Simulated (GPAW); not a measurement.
# YGa2 (P6/mmm) in GPAW: equation of state

Aim: energy against volume of YGa2 in PBE, for its equilibrium volume and stiffness.

All numbers are computed with GPAW 26.7.0; they aren't measurements. Logs are shortened: lines on timing, memory, paths and dates and some standing lists are left out, and cuts for length are marked. The log counts tension as positive stress, the text compression.

**1. The crystal as given**

It takes space group P6/mmm (No. 191, hexagonal). Conventional cell: a = 4.217 Å, b = 4.217 Å, c = 4.111 Å, α = 90.00°, β = 90.00°, γ = 120.00°. Y (site symmetry 6/mmm) has 12 Ga at 3.19 Å as nearest neighbours. Ga (site symmetry -6m2) has 3 Ga at 2.43 Å as nearest neighbours.

**2. Equation of state, PBE**

run.py

```python
from ase.eos import EquationOfState
from ase.io import Trajectory, read
from ase.units import GPa
from gpaw import GPAW, PW

atoms = read('POSCAR')

traj = Trajectory('eos.traj', 'w')
volumes, energies = [], []
for x in [0.94, 0.96, 0.98, 1.0, 1.02, 1.04, 1.06]:
    a = atoms.copy()
    a.set_cell(atoms.cell * x**(1 / 3), scale_atoms=True)
    calc = GPAW(mode=PW(600),
                xc='PBE',
                kpts={'size': (7, 7, 7), 'gamma': True},
                occupations={'name': 'fermi-dirac', 'width': 0.05},
                nbands=20,
                convergence={'density': 1e-05, 'energy': 1e-05},
                maxiter=150,
                txt=f'eos-{x:.2f}.txt')
    a.calc = calc
    energies.append(a.get_potential_energy(force_consistent=True))
    volumes.append(a.get_volume())
    p = -a.get_stress()[:3].mean() / GPa
    calc.write(f'eos-{x:.2f}.gpw')
    traj.write(a)
    print(f'{x:.2f} {volumes[-1]:10.4f} A^3 {energies[-1]:14.6f} eV {p:9.3f} GPa', flush=True)

v0, e0, B = EquationOfState(volumes, energies, eos='birchmurnaghan').fit()
print(f'V0 = {v0:.4f} A^3, E0 = {e0:.6f} eV, B0 = {B / GPa:.2f} GPa')
```

POSCAR

```
YGa2
1.0
    4.2170000000      0.0000000000      0.0000000000
   -2.1085000000      3.6520291278      0.0000000000
    0.0000000000      0.0000000000      4.1110000000
Y Ga
1 2
Direct
    0.0000000000      0.0000000000      0.0000000000
    0.6666666667      0.3333333333      0.5000000000
    0.3333333333      0.6666666667      0.5000000000
```

Potentials or basis: GPAW PAW data sets (gpaw-data 1.2.1), pw.

Run with:

```bash
> OMP_NUM_THREADS=1 python run.py
```

The log of the run:

```text
__  _  _
 | _ |_)|_||  |
 |__||  | ||/\| - 26.7.0

Input parameters:
  mode=PW(ecut=600.0),
  convergence={'density': 1e-05, 'energy': 1e-05},
  kpts=MonkhorstPack(size=(7, 7, 7), gamma=True),
  maxiter=150,
  nbands=20,
  occupations=Occupations(name='fermi-dirac', width=0.05),
  xc=XC(name='PBE')

Diagonalizing LCAO Hamiltonian
Converting LCAO to pw mode

         Ga  Ga

       Y

Atoms  # Å, Bohr magnetons
|   | symbol |         x |        y |        z |    initial magnetic moments |
|---|--------|-----------|----------|----------|-----------------------------|
| 0 |      Y |  0.000000 | 0.000000 | 0.000000 | ( 0.0000,  0.0000,  0.0000) |
| 1 |     Ga |  2.065457 | 1.192492 | 2.013539 | ( 0.0000,  0.0000,  0.0000) |
| 2 |     Ga | -0.000000 | 2.384985 | 2.013539 | ( 0.0000,  0.0000,  0.0000) |

Unit cell  # Å
| periodic |         x |        y |        z |  lengths |     angles |
|----------|-----------|----------|----------|----------|------------|
|      yes |  4.130915 | 0.000000 | 0.000000 | 4.130915 |  90.000000 |
|      yes | -2.065457 | 3.577477 | 0.000000 | 4.130915 |  90.000000 |
|      yes |  0.000000 | 0.000000 | 4.027078 | 4.027078 | 120.000000 |

Number of symmetries: 24
Symmetry operations  # r_c * U_cc + t_c -> r_c
|    | kind |            matrix            |
|----|------|------------------------------|
|  0 |  σ   |  1, 1, 0,  0,-1, 0,  0, 0, 1 |
|  1 |  C2  |  1, 1, 0,  0,-1, 0,  0, 0,-1 |
|  2 |  C6  |  1, 1, 0, -1, 0, 0,  0, 0, 1 |
|  3 |  S6  |  1, 1, 0, -1, 0, 0,  0, 0,-1 |
|  4 |  E   |  1, 0, 0,  0, 1, 0,  0, 0, 1 |
|  5 |  σ   |  1, 0, 0,  0, 1, 0,  0, 0,-1 |
|  6 |  σ   |  1, 0, 0, -1,-1, 0,  0, 0, 1 |
|  7 |  C2  |  1, 0, 0, -1,-1, 0,  0, 0,-1 |
|  8 |  σ   |  0, 1, 0,  1, 0, 0,  0, 0, 1 |
|  9 |  C2  |  0, 1, 0,  1, 0, 0,  0, 0,-1 |
| 10 |  C3  |  0, 1, 0, -1,-1, 0,  0, 0, 1 |
| 11 |  S3  |  0, 1, 0, -1,-1, 0,  0, 0,-1 |
| 12 |  C6  |  0,-1, 0,  1, 1, 0,  0, 0, 1 |
| 13 |  S6  |  0,-1, 0,  1, 1, 0,  0, 0,-1 |
| 14 |  σ   |  0,-1, 0, -1, 0, 0,  0, 0, 1 |
| 15 |  C2  |  0,-1, 0, -1, 0, 0,  0, 0,-1 |
| 16 |  σ   | -1, 0, 0,  1, 1, 0,  0, 0, 1 |
| 17 |  C2  | -1, 0, 0,  1, 1, 0,  0, 0,-1 |
| 18 |  C2  | -1, 0, 0,  0,-1, 0,  0, 0, 1 |
| 19 |  i   | -1, 0, 0,  0,-1, 0,  0, 0,-1 |
| 20 |  C3  | -1,-1, 0,  1, 0, 0,  0, 0, 1 |
| 21 |  S3  | -1,-1, 0,  1, 0, 0,  0, 0,-1 |
| 22 |  σ   | -1,-1, 0,  0, 1, 0,  0, 0, 1 |
| 23 |  C2  | -1,-1, 0,  0, 1, 0,  0, 0,-1 |

BZ-sampling:
  Number of BZ points: 343
  Number of IBZ points: 32

  Monkhorst-Pack size: [7, 7, 7]
  Monkhorst-Pack shift: [0, 0, 0]

K-points  # in reciprocal-cell coordinates
|     |                                coordinates |     weight |
|-----|--------------------------------------------|------------|
|   0 | (  0.00000000,   0.00000000,   0.00000000) | 0.00291545 |
|   1 | (  0.00000000,   0.00000000,   0.14285714) | 0.00583090 |
|   2 | (  0.00000000,   0.00000000,   0.28571429) | 0.00583090 |
|   3 | (  0.00000000,   0.00000000,   0.42857143) | 0.00583090 |
|   4 | (  0.14285714,   0.00000000,   0.00000000) | 0.01749271 |
|   5 | (  0.14285714,   0.00000000,   0.14285714) | 0.03498542 |
|   6 | (  0.14285714,   0.00000000,   0.28571429) | 0.03498542 |
|   7 | (  0.14285714,   0.00000000,   0.42857143) | 0.03498542 |
|   8 | (  0.28571429,  -0.14285714,   0.00000000) | 0.01749271 |
|   9 | (  0.28571429,  -0.14285714,   0.14285714) | 0.03498542 |
| ... |                                            |            |
|  31 | (  0.42857143,   0.42857143,   0.42857143) | 0.03498542 |

Plane wave coefficients: 2008
Cutoff: 600.0 eV

Spin-components: 1 (collinear spins)
Bands:           20
Projectors:      16
Spin-degeneracy: 2
Datatype:        complex128

Parallelization:
  kpt:    1
  domain: 1
  band:   1

Density:
  Valence electrons: 17.0
  Components: 1
  Grid points: [24 24 24]
  Charge: 0.0  # |e|

Potential:
  Grid points: [24 24 24]

species:
  Y:
    name:    Yttrium
    Z:       39.0
    valence: 11
    core:    28
    charge:  0.0  # [|e|]
    compensation charges:
      type: gauss
      rc: 0.40  # [Å]
      lmax: 2
    cutoffs:
      filter: 2.39  # [Å]
      core: 1.70  # [Å]
    projectors
    | kind |    occ | energy [eV] | rcut [Å] |
    |------|--------|-------------|----------|
    |   4s |  2.000 |     -47.973 |    1.328 |
    |   5s |  2.000 |      -4.101 |    1.328 |
    |   4p |  6.000 |     -27.921 |    1.318 |
    |   5p |  0.000 |      -1.441 |    1.318 |
    |   4d |  1.000 |      -2.517 |    1.286 |
    |    d |        |      24.695 |    1.286 |

    Using partial waves for Y as LCAO basis

  Ga:
    name:    Gallium
    Z:       31.0
    valence: 3
    core:    28
    charge:  0.0  # [|e|]
    compensation charges:
      type: gauss
      rc: 0.37  # [Å]
      lmax: 2
    cutoffs:
      filter: 2.06  # [Å]
      core: 4.17  # [Å]
    projectors
    | kind |    occ | energy [eV] | rcut [Å] |
    |------|--------|-------------|----------|
    |   4s |  2.000 |      -8.945 |    1.164 |
    |   4p |  1.000 |      -2.580 |    1.164 |
    |    s |        |      18.266 |    1.164 |
    |    p |        |      24.631 |    1.164 |
    |    d |        |       0.000 |    1.164 |

    Using partial waves for Ga as LCAO basis

Reference energy: -197860.726991  # eV

eigensolver:
  PPCG
  Converge bands: occupied
  niter=2

density mixing:
  MSR1-Mixer
  Pratt-step length: 0.05
  Maximum mixing coefficient: 0.75
  Old densities: 10
  SVD Regularization: 0.005
  Good broyden scale: 1.0
  Trust region scale: 1.0
  Backstep threshold: 4.0
  History deletion threshold: 6.0
  Fourier metric: weight=20.0, sigma=0.015

occupation numbers:
  Fermi-Dirac:
    width: 0.0500  # eV

poisson solver:
  ecut: 4800.0  # eV

xc functional:
  name: PBE with 2 nearest neighbor stencil

convergence criteria:
- Maximum integral of absolute [dens]ity change: 1e-05 electrons / valence electron
- Maximum [total energy] change in last 3 cyles: 1e-05 eV / valence electron
- Maximum integral of absolute [eigenst]ate change: 4e-08 eV^2 / valence electron
maximum number of iterations: 150

SCF iterations
|iter     | |      energy | eigst |  dens |
|---------|-|-------------|-------|-------|
|iter:   1| |  -12.476349 | -0.36 |       |
|iter:   2| |  -12.453379 | -2.64 | -1.17 |
|iter:   3| |  -12.378816 | -2.05 | -1.20 |
|iter:   4| |  -12.383150 | -3.55 | -1.78 |
|iter:   5| |  -12.383567 | -4.09 | -2.24 |
|iter:   6| |  -12.383562 | -5.66 | -3.18 |
|iter:   7| |  -12.383562c| -7.12 | -3.78 |
|iter:   8| |  -12.383562c| -7.59c| -4.45 |
|iter:   9| |  -12.383562c| -8.45c| -5.34c|

Converged in 9 steps
Energy contributions relative to reference atoms: (reference = -197860.726991)

Energy contributions:
  Kinetic:          41.865166
  Coulomb:         -33.936289
  Zero:             -0.131811
  External:          0.000000
  Xc:              -20.175819
  Entropy:          -0.009619
  Spinorbit:         0.000000
  ----------------------------
  Free energy:     -12.388371
  Extrapolated:    -12.383562

dipole moment: (-7.712377, -13.358229, -15.037033)  # |e|*Ang

Fermi level: 7.538
Eigenvalues  # (at kpt = [0.000, 0.000, 0.000])
| band index |      eig [eV] | occ [0-2] |
|------------|---------------|-----------|
|          0 |       -34.829 |     2.000 |
|          1 |       -14.883 |     2.000 |
|          2 |       -14.798 |     2.000 |
|          3 |       -14.798 |     2.000 |
|          4 |        -2.486 |     2.000 |
|          5 |         6.669 |     2.000 |
[... 8 lines left out ...]
|         14 |        12.862 |     0.000 |
|         15 |        12.878 |     0.000 |
|        ... |               |           |
|         19 |        21.195 |     0.000 |

No gap
No difference between direct/indirect transitions

Stress tensor  # eV/Ang^3
|         x |         y |         z |
|-----------|-----------|-----------|
| -0.046709 | -0.000000 |  0.000000 |
| -0.000000 | -0.046709 |  0.000000 |
|  0.000000 |  0.000000 | -0.025237 |

# Writing to eos-0.94.gpw (mode='')
```

Run time: 2.5 min. Hardware: 1 thread of Arm Neoverse V1, shared host; peak memory 0.29 GiB.

Results:

```yaml
Equilibrium_volume: 21.30 Å³/atom
Bulk_modulus_at_fixed_shape_and_positions: 77 GPa
Pressure_derivative_of_the_bulk_modulus: 4.4
```

Energy against volume, from the lowest point:
| volume (Å³/atom) | energy (meV/atom) |
| --- | --- |
| 19.838 | 26.75 |
| 20.260 | 12.80 |
| 20.682 | 4.06 |
| 21.104 | 0.00 |
| 21.526 | 0.15 |
| 21.948 | 4.08 |
| 22.370 | 11.40 |

Caveat: the cell was scaled at fixed shape and fractional positions, which overstates the stiffness of a crystal with free parameters, most of all of layers and chains.
